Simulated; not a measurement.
# TiSi (Cmmm) under several functionals

Plane-wave DFT with scalar-relativistic PAW potentials. The same structure was relaxed (cell and atoms, symmetry kept) in separate runs at each level. Whether it is the stable form of this composition wasn't checked. No spin polarisation.

**Question.** How do the levels LDA, PBE, PBEsol, r2SCAN compare?

**Answer.**
```csv
level,cutoff (eV),k mesh,V (Å³/atom),a (Å),b (Å),c (Å)
LDA,420,12×16×16,13.761,3.572,4.088,3.770
PBEsol,420,12×16×16,14.128,3.606,4.132,3.793
r2SCAN,500,12×16×16,14.381,3.633,4.153,3.813
PBE,420,12×16×16,14.606,3.639,4.205,3.818
```

The usual order of volumes, LDA < PBEsol < PBE, holds here (13.761, 14.128, 14.606 Å³/atom). As a rule LDA overbinds; PBEsol, built on the gradient expansion of slowly varying densities, lies between LDA and PBE; PBE's stronger gradient term for exchange weakens bonds. r2SCAN lies 1.5 % under PBE in volume.

Time and hardware: 3 of the runs behind this (inputs of 2 atoms) needed 50 s to 3.5 min of wall time each, on one thread of various AMD EPYC and Intel Xeon processors. The hosts were shared with other jobs. The program was a development build.
